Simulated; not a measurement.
Runs of the program on MgSe. The structure is cubic, space group F-43m (No. 216). The conventional cell has a = 5.938 Å, b = 5.938 Å, c = 5.938 Å, α = 90.00°, β = 90.00°, γ = 90.00°. Se (site symmetry -43m) has 4 Mg at 2.57 Å as nearest neighbours. Mg (site symmetry -43m) has 4 Se at 2.57 Å as nearest neighbours. The cell comes from a database or a generator and needn't be the stable form of this composition.

| task | level | cell | cutoff (eV) | points for each segment of the path | gap on the mesh (eV) | pressure (GPa) | relaxed volume (Å³/atom) |
| --- | --- | --- | --- | --- | --- | --- | --- |
| relaxation of cell and atoms | HSE03 | relaxed | 420 | - | (a) | 0.0 | 26.47 |
| relaxation of cell and atoms | HF | relaxed | 420 | - | 9.56 | 0.0 | 27.57 |
| band structure | HSEsol | as given | 420 | 4 | 3.51 | -0.5 | - |
| band structure | PBE0 | as given | 420 | 4 | 4.32 | 0.5 | - |
| relaxation of cell and atoms | B3LYP | relaxed | 420 | - | 3.93 | 0.0 | 27.04 |
| band structure | HF | as given | 420 | 4 | 9.89 | (b) | - |
| band structure | B3LYP | as given | 420 | 4 | 4.09 | 1.6 | - |
| band structure | r2SCAN50 | as given | 500 | 4 | 6.11 | -0.6 | - |

Alike in all rows: potentials or basis built-in PAW; no spin polarisation; k mesh 4 × 4 × 4; smearing fermi-dirac 0.05 eV; the mesh is coarse, so values aren't converged.

Problem. Estimate the missing entries.

Solution. (a) 3.41; (b) 2.8.

Caveats: all runs use coarse meshes; the PAW data sets come from PBE, with cores solved anew for the run's functional, which leaves a small shift of forces and pressure; the thresholds are loose for stress (some runs); the plane-wave basis is chosen anew once the cell has moved, so the energies of steps on either side of that aren't comparable (some runs).

A k mesh can miss the band edges, and the runs leave out spin-orbit coupling on Se.

Timing: 8 timed runs behind this (inputs of 2 atoms) took 12 to 80 s of wall time each (median 18 s), on 2 threads of various AMD EPYC and Arm Neoverse processors, plus one NVIDIA H100 GPU for 6 of the runs. For example: HSE03 cell relaxation, 12 s on one NVIDIA H100 GPU, with 2 threads; HSEsol band structure, 14 s on one NVIDIA H100 GPU, with 2 threads; r2SCAN50 band structure, 25 s on one NVIDIA H100 GPU, with 2 threads; B3LYP band structure, 80 s on 2 threads. The times give a sense of scale, and aren't a controlled comparison. The hosts were shared, and the program was a development build.
